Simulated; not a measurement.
Cohesion in the molecular crystal WCl6

Theory: DFT PBE+D3(BJ), scalar-relativistic, plane waves, PAW.

Settings: cutoff 420 eV, Γ-centred mesh 6×6×6 on the computed 7-atom cell, Gaussian smearing of 0.02 eV; no spin polarisation.

The relaxed primitive cell holds 1 WCl6 (symmetry kept; residual pressure 0.00 GPa). Each molecule is also computed alone in a box with 9 Å or more between images, first as cut from the crystal, then relaxed.

```
W Cl
1.0
     3.06365    1.76880    5.58966
    -3.06365    1.76880    5.58966
     0.00000   -3.53760    5.58966
W Cl
1 6
Direct
  0.00000 0.00000 0.00000
  0.38349 0.08379 0.77058
  0.77058 0.38349 0.08379
  0.08379 0.77058 0.38349
  0.61651 0.91621 0.22942
  0.22942 0.61651 0.91621
  0.91621 0.22942 0.61651
```

Q: What is the lattice energy?

A: -0.921 eV (-88.9 kJ/mol) a molecule against the relaxed free molecules, without zero-point or thermal terms. Free molecules keep the site symmetry that they have in the crystal, and one conformer stands for all of a formula. The molecules are strained by 0.000 eV each in the crystal, which takes 181.7 Å³ a molecule. The gap on the mesh is 1.67 eV in the crystal and 2.13 eV between the free molecule's highest filled and lowest empty level.

Spin-orbit coupling is left out.

Cost: 3 runs of about 1.6 core-minutes in all, on Arm Neoverse V2 (shared hosts).